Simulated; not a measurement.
Runs of the program on CrSBr. The structure is orthorhombic, space group Pmmn (No. 59). The conventional cell has a = 3.540 Å, b = 4.755 Å, c = 8.394 Å, α = 90.00°, β = 90.00°, γ = 90.00°. Br (site symmetry mm2) is surrounded by 2 Cr at 2.51 Å. Around Cr (site symmetry mm2) lie 4 S at 2.39 to 2.42 Å and 2 Br at 2.51 Å. Around S (site symmetry mm2) lie 4 Cr at 2.39 to 2.42 Å. The cell is a database's computed one.

| task | level | U | cell | hubbard projectors | double counting | gap on the mesh (eV) | pressure (GPa) | moment (μB) | relaxed volume (Å³/atom) |
| --- | --- | --- | --- | --- | --- | --- | --- | --- | --- |
| relaxation of cell and atoms | LDA | - | relaxed | - | - | (b) | 0.0 | 6.00 | 20.74 |
| relaxation of cell and atoms | LDA+U | Cr d U = 2 eV | relaxed | ortho-atomic (the default) | fll (the default) | 0.41 | 0.0 | 6.00 | 21.06 |
| relaxation of cell and atoms | PBEsol+D3(BJ) | - | relaxed | - | - | - | 0.0 | 6.00 | 20.71 |
| relaxation of cell and atoms | BLYP+D3(BJ) | - | relaxed | - | - | - | 0.0 | 6.00 | (a) |

Alike in all rows: potentials or basis built-in PAW; spin collinear, ferromagnetic start; k mesh 8 × 6 × 3; cutoff (eV) 420; smearing fermi-dirac 0.05 eV.

Fill in the values left out.

(a) 21.07; (b) 0.17.

Caveats: the plane-wave basis is chosen anew once the cell has moved, so the energies of steps on either side of that aren't comparable; only a ferromagnetic start was run, and an antiferromagnetic order may lie lower in energy; the PAW data sets come from PBE, with cores solved anew for the run's functional, which leaves a small shift of forces and pressure; odd divisions of the mesh miss points on the zone boundary, where band edges often lie, so the gap on the mesh can be too wide (some runs); the magnetic or orbital state may not be the lowest (some runs); the potentials were made for another functional, which shifts forces and pressure (some runs).

A k mesh can miss the band edges, and the runs leave out spin-orbit coupling on Br.

Not every run made on this cell is shown here.

Wall time of the runs with 6 atoms in the input: BLYP+D3(BJ) cell relaxation, 49 s; LDA cell relaxation, 70 s; PBEsol+D3(BJ) cell relaxation, 2.3 min; LDA+U cell relaxation, 2.5 min. They ran on 2 threads of various Arm Neoverse and Intel Xeon processors. Launch command: `dft run input.yaml --threads 2 --pin off --max-ram 5632MiB --backend cpu --events-out ev --progress --plain --runs-dir out`. This isn't a like-for-like benchmark. The hosts were shared with other jobs. The program was a development build.
